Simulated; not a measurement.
## The cost of changing the moment of MnSb₂O₆ (P-31m)

Level of theory: PBEsol+U, U_eff = 5.0 eV (Dudarev form) on Mn d, fully localised double counting, collinear spin, scalar-relativistic, 420 eV, PAW set soft_2 (made for PBE), 4×4×4 mesh, Gaussian smearing of 0.05 eV; plane-wave PAW code unnamed.

```
Mn Sb O
1.0
     5.20649    0.00000    0.00000
    -2.60324    4.50895    0.00000
     0.00000    0.00000    4.66276
Mn Sb O
1 2 6
Direct
  0.00000 0.00000 0.00000
  0.33333 0.66667 0.50000
  0.66667 0.33333 0.50000
  0.35650 0.00000 0.26770
  0.00000 0.35650 0.26770
  0.64350 0.64350 0.26770
  0.00000 0.64350 0.73230
  0.64350 0.00000 0.73230
  0.35650 0.35650 0.73230
```

The structure is that of a measured cell (COD), unrelaxed.

Cell and atoms stay fixed. The reference is a free state that was started with parallel moments (start: natural orbitals of the symmetric run filled by rank) and keeps them. It has 5 d electrons in filled orbitals, 5 of them unpaired, the high-spin filling, a gap of 1.51 eV and a whole-number cell moment of 5 μB, as a collinear insulator must have; cell moment 5.00 μB, site moments in spheres Mn 4.33 μB, shell filling Mn 5↑ 0↓, 5.15 e. A natural orbital (eigenvector of a shell's occupation matrix) is counted as filled above 0.75 (0.9 in a metal) and as partly filled from 0.35 up to that; ↑ and ↓ are the spin channels. The formal moment from which the starts were built is 5 μB a cell. The total moment M = N↑ − N↓ was then locked, each spin with its own Fermi level. Locks at 70 % of the formal moment or more started from the reference's natural orbitals, filled by rank with the formal electron count; the others from atoms with scaled moments, and the lock at zero from atoms without moments.

| M (μB/cell) | ΔE (meV/atom) | ΔE (eV/cell) | site moments (μB) | shell filling | E_F↑ − E_F↓ (eV) | flags |
| --- | --- | --- | --- | --- | --- | --- |
| 0.00 | 564.2 | 5.08 | under 0.05 | Mn 2↑(+1 partly) 2↓(+1 partly), 5.45 e | 0.00 | – |
| 2.50 | 498.6 | 4.49 | Mn 2.30 | Mn 3↑(+2 partly) 0↓(+2 partly), 5.36 e | -0.39 | occupations loosely converged |
| 5.00 | 0.0 | 0.00 | Mn 4.33 | Mn 5↑ 0↓, 5.15 e | – | – |

ΔE counts from the reference.

What does a lock at M = 5.50 μB give?

ΔE = 97.7 meV/atom (0.88 eV per cell), site moments Mn 4.34; O 0.07 μB, filling Mn 5↑ 0↓, 5.15 e.

Turning one electron's spin changes M by 2 μB. From the reference, going to 5.50 μB turns 0.25 electrons from spin down to up and costs 0.88 eV, or 3.52 eV per electron turned. In a gapped state the first turned electron must leave a filled band of one spin for an empty band of the other, so E(M) has a kink at the free moment. Where both spins are metallic, the slope dE/dM is half the difference of the two Fermi levels, 1.98 eV/μB at M = 5.50 μB. A straight line of that slope from the reference gives 1.98 × 0.50 = 0.988 eV, against 0.879 eV found, near that line and not at half of it as for a parabola: the mark of a kink.

At M = 0.00, 2.50 μB the count of filled and partly filled orbitals of each spin differs from the reference's, which may be the change of moment itself or a change of state.

For M = 0.00 μB: With J = 0 the Hubbard energy is (U/2) Σ λ(1 − λ), a penalty on fractional natural occupations. The sums Σ λ(1 − λ) over the cell's shells are 0.19 for the reference and 0.87 for the locked state, which at U/2 = 2.50 eV give 0.49 and 2.19 eV per cell. Of the difference of 5.08 eV per cell, the Hubbard term gives 1.70 eV and all other terms 3.38 eV. The other terms are taken on each state's own density, so they aren't the result of a run without U.

Holding the site moments themselves (in spheres) instead: Mn1 4.12 μB lies at 34.7 meV/atom.

In the reference the fixed cell carries a pressure of 2.0 GPa (the cell is smaller than this level of theory would relax to); relaxing would change energies and could change the order of close states.

With one Mn ion in the cell, Mn moments can't oppose each other.

The points needn't share one orbital state, so they needn't lie on one smooth curve, and a lower state can't be excluded at any of them. For metallic states the mesh is coarse, so energy differences carry some meV/atom. Spin–orbit coupling is left out. U is one value of a scan, not fitted to this compound, so the states needn't resemble the real material's. A gap on the mesh alone may shrink between mesh points. Site moments are integrated in small spheres and here fall short of the shell's N↑ − N↓.

Cost: 10 timed runs behind this (inputs of 9 atoms) took 3.1 to 23 s of wall time each (median 5.1 s), on 4 threads of Intel Xeon Platinum 8259CL (Skylake/Cascade Lake). Launch command: `dft run input.yaml --threads 4 --pin off --max-ram 6144MiB --backend cpu --events-out ev --progress --plain --runs-dir out`. The hosts were shared, so the times are rough. The program was a development build.
